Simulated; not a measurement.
**NbAs2: how the plane-wave cutoff moves the results**

Theory: DFT r2SCAN, scalar-relativistic, plane waves, PAW.

```
CELL_PARAMETERS angstrom
4.68400 -1.69800 0.00000
4.68400 1.69800 0.00000
-3.83093 0.00000 6.79326
ATOMIC_POSITIONS crystal
Nb 0.15740 0.15740 0.19650
Nb 0.84260 0.84260 0.80350
As 0.40590 0.40590 0.10840
As 0.59410 0.59410 0.89160
As 0.86000 0.86000 0.47200
As 0.14000 0.14000 0.52800
```

```json
{
 "Γ-centred k-mesh": "12×12×6",
 "occupation rule": "Gaussian smearing, 0.1 eV",
 "spin treatment": "unpolarised",
 "valence charge of the PAW sets": "Nb 13, As 15"
}
```

The atoms stay fixed while the plane-wave cutoff is varied. ΔE is the energy extrapolated to zero smearing, less that of the reference run (850 eV). The cell isn't necessarily relaxed at this level. Pressure is positive in compression and holds a correction for the finite cutoff (Pulay stress).

Times are rough; the reference took 8.8 min on 1 thread of Intel(R) Xeon(R) Processor @ 2.50GHz (Skylake/Cascade Lake), on a shared host, peak memory 2.3 GiB.

```tsv
cutoff (eV)	ΔE (meV/atom)	P (GPa)	largest change of a force component (eV/Å)	plane waves at Γ	wall time (s)
150	?	?	?	?	?
200	?	?	?	?	?
250	642	1.96	0.119	969	120
300	65.0	1.50	0.038	1257	120
350	8.47	1.24	0.002	1617	160
380	4.82	1.25	0.001	1817	170
460	2.42	1.25	0.001	2411	200
500	?	?	?	?	?
520	1.45	1.25	0.000	2915	240
600	0.74	1.25	0.000	3591	310
700	?	?	?	?	?
850	0.00	1.25	0.000	6083	530
```

Question: Fill in the withheld rows.

Answer: The withheld rows:

```json
{"cutoff (eV)": "150", "ΔE (meV/atom)": "19725", "P (GPa)": "-4.90", "largest change of a force component (eV/Å)": "0.775", "plane waves at Γ": "447", "wall time (s)": "70"}
{"cutoff (eV)": "200", "ΔE (meV/atom)": "4121", "P (GPa)": "-2.56", "largest change of a force component (eV/Å)": "0.397", "plane waves at Γ": "677", "wall time (s)": "86"}
{"cutoff (eV)": "500", "ΔE (meV/atom)": "1.72", "P (GPa)": "1.25", "largest change of a force component (eV/Å)": "0.000", "plane waves at Γ": "2723", "wall time (s)": "340"}
{"cutoff (eV)": "700", "ΔE (meV/atom)": "0.31", "P (GPa)": "1.25", "largest change of a force component (eV/Å)": "0.000", "plane waves at Γ": "4551", "wall time (s)": "410"}
```